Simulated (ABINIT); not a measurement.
Runs of ABINIT 10.8.3 (patched build) on HgS. Symmetry: Fm-3m, No. 225, cubic system. The conventional cell has a = 5.582 Å, b = 5.582 Å, c = 5.582 Å, α = 90.00°, β = 90.00°, γ = 90.00°. Around Hg (site symmetry m-3m) lie 6 S at 2.79 Å. S (site symmetry m-3m) has 6 Hg at 2.79 Å as nearest neighbours. Measurements of this composition are mostly on another form, of space group No. 152.

```tsv
task	level	potentials or basis	cutoff (eV)	fine-grid cutoff	dispersion computed by	gap on the mesh (eV)	pressure (GPa)	V0 of scaled cells (Å³/atom)	B0 (GPa)
equation of state	PBE	JTH PAW PBE v2.0	435	870.764 eV	-	-	-	21.62	67
equation of state	revPBE+D3	JTH PAW PBE v2.0	544	1088.46 eV	-	-	-	(a)	82
band structure	PBE	SG15 NC PBE v1.2	898	-	-	none	-0.6	-	-
band structure	LDA	PseudoDojo NC SR LDA v0.4.1 standard	816	-	-	none	(b)	-	-
equation of state	revPBE+D4	JTH PAW PBE v2.0	544	1088.46 eV	dftd4 4.3.1	-	-	20.59	80
```

Alike in all rows: no spin polarisation; cell as given; k mesh 8 × 8 × 8; smearing fermi-dirac 0.05 eV.

Task: Estimate the missing entries.

Result: (a) 20.73; (b) -7.4.

Caveats: pressures at fixed basis lie under the slope of the energies (some runs); the PAW data sets were made with another functional, which shifts forces and pressure a little (some runs); spin-orbit coupling is left out, which moves the levels of the heavy elements (some runs).

A k mesh can miss the band edges, and the runs leave out spin-orbit coupling on Hg.

A gap of «none» marks a metal or a gap under the smearing width.

Wall times with 2 atoms in the input: PBE equation of state, 1.9 min; revPBE+D3 equation of state, 2.1 min; LDA band structure, 2.9 min; PBE band structure, 3 min; revPBE+D4 equation of state, 3.9 min. They ran on one thread of Arm Neoverse V1. This isn't a like-for-like benchmark. The hosts were shared with other jobs, which can slow a run.
